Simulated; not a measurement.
YSi2Pd2, relaxation

Run with:

```bash
dft run input.yaml --threads 2 --pin off --max-ram 3584MiB --backend cpu --events-out ev --progress --plain --runs-dir out
```

Input:

```yaml
crystal:
  lattice:
    - [-2.06124171, 2.06124171, 4.91799779]
    - [2.06124171, -2.06124171, 4.91799779]
    - [2.06124171, 2.06124171, -4.91799779]
  atoms:
    - { symbol: "Y", position: [0.0, 0.0, 0.0] }
    - { symbol: Pd, position: [0.75, 0.25, 0.5], spin: 1, spin_axis: [-0.94957, -0.27258, 0.15498] }
    - { symbol: Pd, position: [0.25, 0.75, 0.5], spin: 1, spin_axis: [0.32543, -0.1482, 0.93388] }
    - { symbol: Si, position: [0.375, 0.375, 0.0] }
    - { symbol: Si, position: [0.625, 0.625, 0.0] }
  symmetry: { tolerance: 0.0003 }
kpoints:
  mp_grid: { grid: [6, 6, 6], shift: [0, 0, 0] }
magnetization:
  noncollinear: true
  spin_orbit: false
scf:
  occupations: { method: fermi_dirac }
  lower_state_search: "off"
hamiltonian:
  pseudopotentials: { kind: paw }
  xc: pbe
basis:
  ecutwfc: 420
  fft_grid_basis: typed
relax:
  max_steps: 40
  f_tol: 0.03
output:
  forces: true
  stress: true
  eigenvalues: true
  bader: true
  populations: true
  elf: true
  write_potential: true
  volumetric_format: npy
  dos:
    e_range: [-12, 8]
    de: 0.05
    projected: { site_lists: { Pd: [Pd], Si: [Si], "Y": ["Y"] } }
    method: { smearing: { sigma: 0.1, scheme: gaussian } }
  write_density: true
checkpoint:
  read: saved_state
```

Origin of the cell: a database entry, scaled a little.

The smearing width isn't typed, so it takes its default of 0.1 eV.

The saved state is a converged single point of the same cell.

Steps:

```
step  ΔF (meV/atom)  max force component (eV/Å)  SCF iterations  step was
   1            0.0                       1.419              11  accepted
   2          -21.1                       0.551               5  accepted
   3          -24.1                       0.071               5  accepted
   4          -24.2                       0.001               4  accepted
```

The starting structure.

Space group I4/mmm (No. 139); the run's cell has a = 5.717 Å, b = 5.717 Å, c = 5.717 Å, α = 137.73°, β = 137.73°, γ = 61.31°. Shortest distances: Pd–Si 2.40 Å, Si–Si 2.46 Å, Pd–Pd 2.92 Å, Si–Y 3.16 Å, Pd–Y 3.21 Å.

After:

Space group I4/mmm (No. 139); the run's cell has a = 5.717 Å, b = 5.717 Å, c = 5.717 Å, α = 137.73°, β = 137.73°, γ = 61.31°. Shortest distances: Si–Si 2.30 Å, Pd–Si 2.44 Å, Pd–Pd 2.92 Å, Si–Y 3.13 Å, Pd–Y 3.21 Å.

```yaml
crystal:
  lattice:
    - [-2.06124, 2.06124, 4.91800]
    - [2.06124, -2.06124, 4.91800]
    - [2.06124, 2.06124, -4.91800]
  atoms:
    - { symbol: Y, position: [0.00000, 0.00000, 0.00000] }
    - { symbol: Pd, position: [0.75000, 0.25000, 0.50000] }
    - { symbol: Pd, position: [0.25000, 0.75000, 0.50000] }
    - { symbol: Si, position: [0.38313, 0.38313, 0.00000] }
    - { symbol: Si, position: [0.61687, 0.61687, 0.00000] }
```

| Item | Value |
| --- | --- |
| Free energy lowered by | 24.2 meV/atom |
| Final pressure | 4.42 GPa |
| Relaxation steps listed | 4 |

Caveats: a starting moment was lost; no moments, though an odd count or open d shells may carry them; the SCF threshold is looser than advised for a stress; the k mesh is coarse if the cell is a metal; the relaxation held the start's symmetry, so the end may be a saddle point.

It ran for 110 s on 2 threads of Arm Neoverse V2 (shared host), peak memory 0.69 GiB, from a saved density.
